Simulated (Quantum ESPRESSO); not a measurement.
CuNiAu under changes of volume

One of the cells (13.801 Å³/atom); the others are scaled copies at fixed shape and fractional positions:

```
CELL_PARAMETERS angstrom
2.74582 0.00000 0.00000
-1.37291 2.37795 0.00000
0.00000 0.00000 6.34098
ATOMIC_POSITIONS crystal
Au 0.33333 0.66667 0.99786
Cu 0.00000 0.00000 0.35092
Ni 0.66667 0.33333 0.65122
```

The cell comes from a database or a generator and needn't be the stable form of this composition.

```yaml
Program: Quantum ESPRESSO 7.5
Functional: PBEsol
Potentials_or_basis: GBRV 1.5 PBEsol
Cutoff: 762 eV
Density_cutoff: 6095 eV
k_mesh: 11 × 11 × 4
Occupations: fermi-dirac, width 0.05 eV
Spin: collinear spin, ferromagnetic start
Starting_moments: "[0.0, 0.6, 1.0] μB"
```

```csv
volume (Å³/atom),energy over the lowest point (meV/atom),pressure (GPa),largest force (eV/Å)
12.973,2.29,3.2,0.086
13.249,0.00,-0.8,0.069
13.525,?,?,?
13.801,14.23,-7.5,0.050
14.077,29.22,-10.2,0.045
14.353,48.65,-12.5,0.043
14.629,72.21,-14.4,0.044
```

Task: What does the run at 13.525 Å³/atom give?

Result: Energy over the lowest point 4.24 meV/atom; pressure -4.4 GPa; largest force 0.053 eV/Å.

Worked out: A Birch-Murnaghan fit of order 3 (a polynomial in V^(-2/3)) to the other rows has its minimum at 13.20 Å³/atom with B0 = V·E''(V) = 183 GPa and B' = 4.8 at fixed shape and positions, which overstates the stiffness. It gives 4.25 meV/atom at 13.525 Å³/atom, against the run's 4.24, and -dE/dV = -4.2 GPa, against -4.4.

Energies are extrapolated to zero smearing.

Run times: 7 timed runs behind this (PBEsol single point; inputs of 3 atoms) took 2.5 to 3.3 min of wall time each (median 2.7 min), on 2 MPI ranks of Arm Neoverse V1. Launch command: `OMP_NUM_THREADS=1 mpirun -n 2 pw.x -nk 2 -in pw.in > pw.out`. The hosts were shared with other jobs, which can slow a run.
